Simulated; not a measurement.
## SnPbF4 in 7 trial structures

SnPbF4 was placed in 7 structures, taken from a database of computed structures, borrowed from other compounds or built from prototypes, and relaxed with PBEsol and then r2SCAN+rVV10, symmetry kept. Energies are static, from a final single point; gaps are the least over its mesh and special points. Computed values for non-magnetic cells; some structures come from databases, others from prototypes and may be hypothetical.

```tsv
start	ends in	volume (Å³/atom)	energy, r2SCAN+rVV10 (meV/atom)	gap, r2SCAN+rVV10 (eV)	shaken (PBEsol)
AlSbO4 type (No. 65)	Cmmm	19.37	178	2.81	falls 24 meV
InPS4 type (No. 82)	I-4m2	48.12	415	3.22	falls 192 meV
NdInCu4 type (No. 216)	F-43m	13.43	1253	0.82	falls 1135 meV
database cell P4/nmm (12 atoms)	P4/nmm	15.62	0	3.65	not tested
BPS4 type (No. 23)	I-42m	17.11	259	1.18	falls 82 meV
NaHoF4 type (No. 123)	P4/mmm	16.63	90	3.57	falls 7 meV
CaPbI4 type (No. 10)	P2/m	16.08	233	1.21	falls 133 meV
```
Energies count from the lowest cell; the last column tells what a randomly displaced small cell does when relaxed without symmetry, which tests only the distortions that fit it.

Of the symmetric cells the lowest is the one started from database cell P4/nmm (12 atoms), which ends in P4/nmm (No. 129), 90 meV an atom below the next (NaHoF4 type (No. 123)). With PBEsol some shaken cells land within 15 meV an atom of the lowest symmetric one. Other structures, not tried here, could lie lower.

The falls are PBEsol's, in meV an atom on the shaken cell's own mesh; a cell that falls isn't a minimum, and its place in the table may change once it distorts.

The cells in order of energy (the first three):
- database cell P4/nmm (12 atoms): P4/nmm, 15.62 Å³ an atom. Sn is surrounded by 5 F at 2.09–2.24 Å; Pb is surrounded by 8 F at 2.49–2.85 Å; F is surrounded by 1 Sn at 2.09 Å; F is surrounded by 4 Pb at 2.49 Å; F is surrounded by 2 Sn at 2.24 Å and 2 Pb at 2.85 Å.
- NaHoF4 type (No. 123): P4/mmm, 16.63 Å³ an atom. Sn has 8 F at 2.51 Å; Pb has 8 F at 2.55 Å; F has 2 Sn at 2.51 Å and 2 Pb at 2.55 Å.
- AlSbO4 type (No. 65): Cmmm, 19.37 Å³ an atom. Around Sn lie 6 F at 2.34–2.42 Å; around Pb lie 6 F at 2.43–2.47 Å; around F lie 2 Sn at 2.42 Å and 1 Pb at 2.43 Å; around F lie 1 Sn at 2.34 Å and 2 Pb at 2.47 Å.

The lowest symmetric cell:
```
Sn Pb F
1.0
     4.26355    0.00000    0.00000
     0.00000    4.26355    0.00000
     0.00000    0.00000   10.30960
Sn Pb F
2 2 8
Direct
  0.00000 0.50000 0.12672
  0.50000 0.00000 0.87328
  0.00000 0.50000 0.62497
  0.50000 0.00000 0.37503
  0.00000 0.50000 0.32910
  0.50000 0.00000 0.67090
  0.50000 0.50000 0.50000
  0.00000 0.00000 0.50000
  0.00000 0.00000 0.19216
  0.50000 0.50000 0.19216
  0.50000 0.50000 0.80784
  0.00000 0.00000 0.80784
```

Spin-orbit coupling is left out; in compounds of Pb, Bi, Tl or Hg it can lower a gap by up to about 1 eV, split its edges or invert the bands.

Wall-clock times with 6 to 12 atoms in the input: r2SCAN+rVV10 single point (7 runs), 16 to 88 s each; r2SCAN+rVV10 relaxation (7 runs), 31 s to 5.1 min each; PBEsol relaxation (13 runs), 23 s to 13 min each. They ran on 2 to 4 threads of various Arm Neoverse and Intel Xeon processors. Launch command of the longest: `dft run input.yaml --threads 2 --pin off --max-ram 2211MiB --backend cpu --events-out ev --progress --plain --runs-dir out`. The times give a sense of scale, and aren't a controlled comparison. The hosts were shared with other jobs. The program was a development build.
